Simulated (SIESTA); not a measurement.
## SnS2 (Berndtite-2T) under changes of volume

One of the cells (22.432 Å³/atom); the others are scaled copies at fixed shape and fractional positions:

```
CELL_PARAMETERS angstrom
3.63900 0.00000 0.00000
-1.81950 3.15147 0.00000
0.00000 0.00000 5.86800
ATOMIC_POSITIONS crystal
Sn 0.00000 0.00000 0.00000
S 0.66667 0.33333 0.75000
S 0.33333 0.66667 0.25000
```

```yaml
Program: SIESTA 5.4.2
Functional: vdW-DF
Potentials_or_basis: PseudoDojo 0.4 standard (PBE files)
Basis: DZP (energy shift 0.002 Ry)
Grid_cutoff: 500 Ry
Energy_shift: 0.002 Ry
k_mesh: 8 × 8 × 5
Occupations: fermi-dirac, width 0.05 eV
Spin: no spin polarisation
```

| volume (Å³/atom) | energy over the lowest point (meV/atom) | pressure (GPa) | gap on the mesh (eV) | largest force (eV/Å) |
| --- | --- | --- | --- | --- |
| 21.086 | 169.29 | 17.1 | 1.61 | 1.822 |
| 21.535 | 125.28 | 14.4 | 1.57 | 1.558 |
| 21.983 | 88.54 | 11.9 | 1.52 | 1.319 |
| 22.432 | 58.20 | 9.8 | 1.47 | 1.097 |
| 22.880 | ? | ? | ? | ? |
| 23.329 | 14.54 | 6.0 | 1.38 | 0.696 |
| 23.778 | 0.00 | 4.4 | 1.33 | 0.521 |

Question: What does the run at 22.880 Å³/atom give?

Answer: Energy over the lowest point 33.75 meV/atom; pressure 7.8 GPa; gap on the mesh 1.42 eV; largest force 0.889 eV/Å.

Worked out: A Birch-Murnaghan fit of order 3 (a polynomial in V^(-2/3)) to the other rows has no minimum within the range. It gives 33.77 meV/atom at 22.880 Å³/atom, against the run's 33.75, and -dE/dV = 7.8 GPa, against 7.8. A straight line through the other rows of the gap, of slope -2.35 eV per unit of ln V, gives 1.42 eV, against the run's 1.42.

Energies are extrapolated to zero smearing.

Caveats: semicore shells carry a single zeta, which can move pressures by several GPa and volumes by a few percent; the potentials were made for another functional, which shifts forces and pressure; spin-orbit coupling is left out, which moves the levels of the heavy elements; an odd mesh through Γ misses points on the zone boundary, where band edges often lie; the basis of atomic orbitals isn't converged, which shifts pressures, moduli and gaps.

Timing: 7 timed runs behind this (vdW-DF single point; inputs of 3 atoms) needed 54 to 61 s of wall time each (median 59 s), on one thread of Arm Neoverse V1. Launch command of the longest: `siesta < SnS2.fdf > SnS2.out 2>&1`. The hosts were shared, so the times are rough.
